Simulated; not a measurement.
# LaS (rocksalt): zero-pressure volume and bulk modulus with revPBE + D3(BJ)

Aim: take the cell of LaS (rocksalt) to zero pressure with revPBE + D3(BJ), then fit an equation of state.

Computed with an electronic-structure code (DFT revPBE + D3(BJ), scalar-relativistic, plane waves, PAW, unless a step's input says otherwise).

1 further run of the same task is left out (it didn't finish).

**The experiment to reproduce.**

Synchrotron X-ray diffraction on LaS powder at ambient pressure gives a cubic lattice constant of 5.852 Å [5]. A polycrystalline, partly amorphous film about 1 micron thick, grown on Si(100) by pulsed laser deposition at 100 °C, gives 5.863 ± 0.007 Å by X-ray diffraction, which its source calls close to the bulk value of 5.857 ± 0.002 Å [4]. The powder value is the better reference for the bulk crystal. Compiled densities are 5.61 g/cm³ (X-ray, from work of 1964) [7], 5.75 g/cm³ [6] and 5.86 g/cm³ (X-ray, from work of 1957) [8]. The powder lattice constant implies about 5.7 g/cm³, so the first is about 1% low and the last, about 3% high, is doubtful. The compiled linear thermal expansion coefficient is 11.6 × 10⁻⁶ /K at room temperature [3]. Under pressure, powder in a diamond anvil cell transforms from the NaCl type to the CsCl type at 27–28 GPa, as seen by synchrotron diffraction [5].

Raman scattering at 295 K, excited at 488 nm in a polycrystalline film on InP(100), shows a disorder-induced acoustic peak at about 86 cm⁻¹ and a shoulder at about 108 cm⁻¹ [4]. With the help of neutron-measured phonon dispersion, the peak is assigned primarily to transverse and longitudinal acoustic phonons at X and K, and the shoulder mainly to those at L [4]. Both therefore belong beside calculated zone-boundary acoustic frequencies, not zone-centre modes. Reference works give a standard formation enthalpy of −456.0 kJ/mol [1, 2], a standard entropy of 73.2 J/(mol K) [2] and a molar heat capacity of 59.0 J/(K mol) at 298.15 K [1]. The heat capacity is doubtful, as it lies well above the Dulong–Petit limit of roughly 50 J/(K mol) for two atoms per formula unit, and LaS has no 4f electrons to account for the excess. Rare-earth monosulfides can depart from 1:1 stoichiometry, and these compiled figures are not fine tests of a calculation.

Sources

[1] a printed reference work, on standard thermochemical properties of inorganic substances
[2] a printed reference work, on standard thermodynamic properties of inorganic substances
[3] a printed reference work, on thermal expansion coefficients of inorganic crystals
[4] "Rare-earth monosulfides as durable and efficient cold cathodes" (2011, arXiv:1107.2547)
[5] "Elastic constants and high-pressure structural transitions in lanthanum monochalcogenides from experiment and theory" (2007, arXiv:cond-mat/0701778)
[6] a printed reference work, on gas porosity and non-metallic inclusions in castings
[7] a printed reference work, on densities of silicides, phosphides and sulfides
[8] a printed reference work, on densities of refractory silicides, phosphides and sulfides

The values used for the comparison:

From “Elastic constants and high-pressure structural transitions in lanthanum monochalcogenides from experiment and theory”, 2007, arxiv:cond-mat/0701778, for a powder of LaS: lattice constant a 5.852 Å.

The runs below are set against these values where they give the same quantity.

## 1. The system as given

Symmetry: Fm-3m, No. 225, cubic system. The conventional cell has a = 5.842 Å, b = 5.842 Å, c = 5.842 Å, α = 90.00°, β = 90.00°, γ = 90.00°. La (site symmetry m-3m) has 6 S at 2.92 Å as nearest neighbours. Around S (site symmetry m-3m) lie 6 La at 2.92 Å.

Structure file:

```cif
data_structure
_symmetry_space_group_name_H-M 'P 1'
_symmetry_Int_Tables_number 1
_cell_length_a 4.1309
_cell_length_b 4.1309
_cell_length_c 4.1309
_cell_angle_alpha 60.000
_cell_angle_beta 60.000
_cell_angle_gamma 60.000
_cell_volume 49.85
loop_
_atom_site_label
_atom_site_type_symbol
_atom_site_fract_x
_atom_site_fract_y
_atom_site_fract_z
_atom_site_occupancy
La1 La 0.50000 0.50000 0.50000 1
S1 S 0.00000 0.00000 0.00000 1
```

An earlier run on this cell at PBE gave 1.78 GPa at 24.923 Å³/atom (8×8×8 mesh), a metal on this mesh.

## 2. At the given cell

Input file input.yaml:

```yaml
crystal:
  lattice:
    - [0.0, 2.9210009391, 2.9210009391]
    - [2.9210009391, 0.0, 2.9210009391]
    - [2.9210009391, 2.9210009391, 0.0]
  atoms:
    - { symbol: La, position: [0.5, 0.5, 0.5] }
    - { symbol: S, position: [0.0, 0.0, 0.0] }
basis:
  ecutwfc: 420
  ecutrho_ratio: 4
kpoints:
  mp_grid: { grid: [8, 8, 8] }
hamiltonian:
  xc: revpbe
  dispersion: d3bj
scf:
  occupations: { method: gaussian, width: 0.05 }
output:
  forces: true
  stress: true
  eigenvalues: true
```

Launch:

```console
$ dft run input.yaml --threads 4 --pin off --max-ram 6144MiB --backend cpu --events-out ev --progress --plain --runs-dir out
```

Output, shortened:

```text
Warning: RAYON_NUM_THREADS=4 ignored (pool sized by the plan → 4); use --threads N
[...]
Pseudopotentials: kind: paw
Pseudopotential: La, paw, valence charge 11, recommended cutoff 420 eV (normal), La.paw
Pseudopotential: S, paw, valence charge 6, recommended cutoff 420 eV (normal), S.paw
Functional definition: revPBE
[...]
Crystal: 2 atoms, lattice volume = 49.845 Å³
Basis set: ecut = 420 eV, 941 PW (Γ), exchange–correlation on 60×60×60 points (8 copies of the dense FFT grid, shifted against one another)
Bands: 13, of which v1, the nominal top of the filled ones, is band 9 counted from 1 (8 counted from 0)
Symmetry: 48 space group operations
Space group: Fm-3m (ITA 225), of the structure as read, at distance tolerance 3.7e-5 Å
k-points: 29 of 512
[...]
SCF iter   1: F=—  HF=-7167.240905 eV  |F-HF|=—  |Δ(HF+E_count)|=         —  Δρ=1.67e-3  dr2=7.21e-4  ethr=1.77e-3  ⟨swp⟩=4.4  Hψ=1886  notcnv=0
[...]
SCF iter   6: F=-7167.240374 eV  HF=-7167.240374 eV  |F-HF|=1.22e-10  |Δ(HF+E_count)|=   7.21e-8  Δρ=1.29e-6  dr2=5.99e-10  ethr=2.63e-10  ⟨swp⟩=4.0  Hψ=1486  notcnv=0
[...]
SCF converged after 6 iterations
Free energy (F): -7167.240374 eV
[...]
E sigma→0 (E₀):  -7167.238907 eV
Entropy (-TS):   -0.002935 eV (-1.467 meV/atom)
Fermi energy:    11.932266 eV
[...]
--- Forces (eV/Å), atoms counted from 1 ---
  atom   1  La     0.00000000     0.00000000     0.00000000
  atom   2  S     -0.00000000     0.00000000    -0.00000000
[...]
--- Stress (GPa, compression-positive) ---
       -2.030312      -0.000000       0.000000
        0.000000      -2.030312      -0.000000
        0.000000      -0.000000      -2.030312
  P = ⅓ Tr σ = -2.0303 GPa (-20.303 kbar)
--- Band table (eV; the first three rows and the last of 29) ---
  k-point 0: bands = ["-21.1595", "-4.6807", "-4.6807", "-4.6807", "-2.0462", "8.6069", "8.6069", "8.6069", "12.1187", "12.1187", "12.1187", "13.0785", "13.0785"]
[...]
```

It took 0.47 s on 4 threads of Arm Neoverse V2, shared host; peak memory 0.33 GiB.

This gives: volume 24.923 Å³/atom, pressure -2.03 GPa, no gap.

## 3. Stepping to 24.585 Å³/atom

Changes to input.yaml since step 2:

```diff
@@ -2,5 +2,5 @@
   lattice:
-    - [0.0, 2.9210009391, 2.9210009391]
-    - [2.9210009391, 0.0, 2.9210009391]
-    - [2.9210009391, 2.9210009391, 0.0]
+    - [0.0, 2.9077620432, 2.9077620432]
+    - [2.9077620432, 0.0, 2.9077620432]
+    - [2.9077620432, 2.9077620432, 0.0]
   atoms:
```

Launch:

```console
$ dft run input.yaml --threads 4 --pin off --max-ram 6144MiB --backend cpu --events-out ev --progress --plain --runs-dir out
```

Output, shortened:

```text
Warning: RAYON_NUM_THREADS=4 ignored (pool sized by the plan → 4); use --threads N
[...]
Pseudopotentials: kind: paw
Pseudopotential: La, paw, valence charge 11, recommended cutoff 420 eV (normal), La.paw
Pseudopotential: S, paw, valence charge 6, recommended cutoff 420 eV (normal), S.paw
Functional definition: revPBE
[...]
Crystal: 2 atoms, lattice volume = 49.171 Å³
Basis set: ecut = 420 eV, 941 PW (Γ), exchange–correlation on 60×60×60 points (8 copies of the dense FFT grid, shifted against one another)
Bands: 13, of which v1, the nominal top of the filled ones, is band 9 counted from 1 (8 counted from 0)
Symmetry: 48 space group operations
Space group: Fm-3m (ITA 225), of the structure as read, at distance tolerance 3.7e-5 Å
k-points: 29 of 512
[...]
SCF iter   1: F=—  HF=-7167.247161 eV  |F-HF|=—  |Δ(HF+E_count)|=         —  Δρ=1.64e-3  dr2=6.46e-4  ethr=1.77e-3  ⟨swp⟩=4.4  Hψ=1891  notcnv=0
[...]
SCF iter   6: F=-7167.246642 eV  HF=-7167.246642 eV  |F-HF|=9.05e-10  |Δ(HF+E_count)|=   6.79e-8  Δρ=2.91e-6  dr2=1.84e-9  ethr=3.04e-10  ⟨swp⟩=4.0  Hψ=1510  notcnv=0
[...]
SCF converged after 6 iterations
Free energy (F): -7167.246642 eV
[...]
E sigma→0 (E₀):  -7167.245190 eV
Entropy (-TS):   -0.002905 eV (-1.453 meV/atom)
Fermi energy:    12.103042 eV
[...]
--- Forces (eV/Å), atoms counted from 1 ---
  atom   1  La     0.00000000    -0.00000000     0.00000000
  atom   2  S     -0.00000000     0.00000000     0.00000000
[...]
--- Stress (GPa, compression-positive) ---
       -0.933309      -0.000000       0.000000
       -0.000000      -0.933309      -0.000000
        0.000000       0.000000      -0.933309
  P = ⅓ Tr σ = -0.9333 GPa (-9.333 kbar)
--- Band table (eV; the first three rows and the last of 29) ---
  k-point 0: bands = ["-20.9410", "-4.4580", "-4.4580", "-4.4580", "-1.8941", "8.7790", "8.7790", "8.7790", "12.2866", "12.2866", "12.2866", "13.2622", "13.2622"]
[...]
```

It took 0.47 s on 4 threads of Arm Neoverse V2, shared host; peak memory 0.33 GiB.

Result: volume 24.585 Å³/atom, pressure -0.93 GPa, metallic.

## 4. Stepping to 24.317 Å³/atom

Changes to input.yaml since step 3:

```diff
@@ -2,5 +2,5 @@
   lattice:
-    - [0.0, 2.9077620432, 2.9077620432]
-    - [2.9077620432, 0.0, 2.9077620432]
-    - [2.9077620432, 2.9077620432, 0.0]
+    - [0.0, 2.8971481145, 2.8971481145]
+    - [2.8971481145, 0.0, 2.8971481145]
+    - [2.8971481145, 2.8971481145, 0.0]
   atoms:
```

Launch:

```console
$ dft run input.yaml --threads 4 --pin off --max-ram 6144MiB --backend cpu --events-out ev --progress --plain --runs-dir out
```

Output, shortened:

```text
Warning: RAYON_NUM_THREADS=4 ignored (pool sized by the plan → 4); use --threads N
[...]
Pseudopotentials: kind: paw
Pseudopotential: La, paw, valence charge 11, recommended cutoff 420 eV (normal), La.paw
Pseudopotential: S, paw, valence charge 6, recommended cutoff 420 eV (normal), S.paw
Functional definition: revPBE
[...]
Crystal: 2 atoms, lattice volume = 48.634 Å³
Basis set: ecut = 420 eV, 941 PW (Γ), exchange–correlation on 60×60×60 points (8 copies of the dense FFT grid, shifted against one another)
Bands: 13, of which v1, the nominal top of the filled ones, is band 9 counted from 1 (8 counted from 0)
Symmetry: 48 space group operations
Space group: Fm-3m (ITA 225), of the structure as read, at distance tolerance 3.7e-5 Å
k-points: 29 of 512
[...]
SCF iter   1: F=—  HF=-7167.248605 eV  |F-HF|=—  |Δ(HF+E_count)|=         —  Δρ=1.62e-3  dr2=5.91e-4  ethr=1.77e-3  ⟨swp⟩=4.4  Hψ=1903  notcnv=0
[...]
SCF iter   6: F=-7167.248221 eV  HF=-7167.248221 eV  |F-HF|=8.09e-10  |Δ(HF+E_count)|=   7.57e-8  Δρ=3.36e-6  dr2=2.08e-9  ethr=3.34e-10  ⟨swp⟩=3.7  Hψ=1506  notcnv=0
[...]
SCF converged after 6 iterations
Free energy (F): -7167.248221 eV
[...]
E sigma→0 (E₀):  -7167.246781 eV
Entropy (-TS):   -0.002880 eV (-1.440 meV/atom)
Fermi energy:    12.241669 eV
[...]
--- Forces (eV/Å), atoms counted from 1 ---
  atom   1  La     0.00000000    -0.00000000    -0.00000000
  atom   2  S     -0.00000000     0.00000000     0.00000000
[...]
--- Stress (GPa, compression-positive) ---
        0.001524      -0.000000      -0.000000
       -0.000000       0.001524      -0.000000
        0.000000      -0.000000       0.001524
  P = ⅓ Tr σ = 0.0015 GPa (0.015 kbar)
--- Band table (eV; the first three rows and the last of 29) ---
  k-point 0: bands = ["-20.7639", "-4.2771", "-4.2771", "-4.2771", "-1.7698", "8.9194", "8.9194", "8.9194", "12.4229", "12.4229", "12.4229", "13.4114", "13.4114"]
[...]
```

It took 0.47 s on 4 threads of Arm Neoverse V2, shared host; peak memory 0.34 GiB.

Read off: volume 24.317 Å³/atom, pressure 0.00 GPa, metallic.

(Part 1 of 2 ends here.)
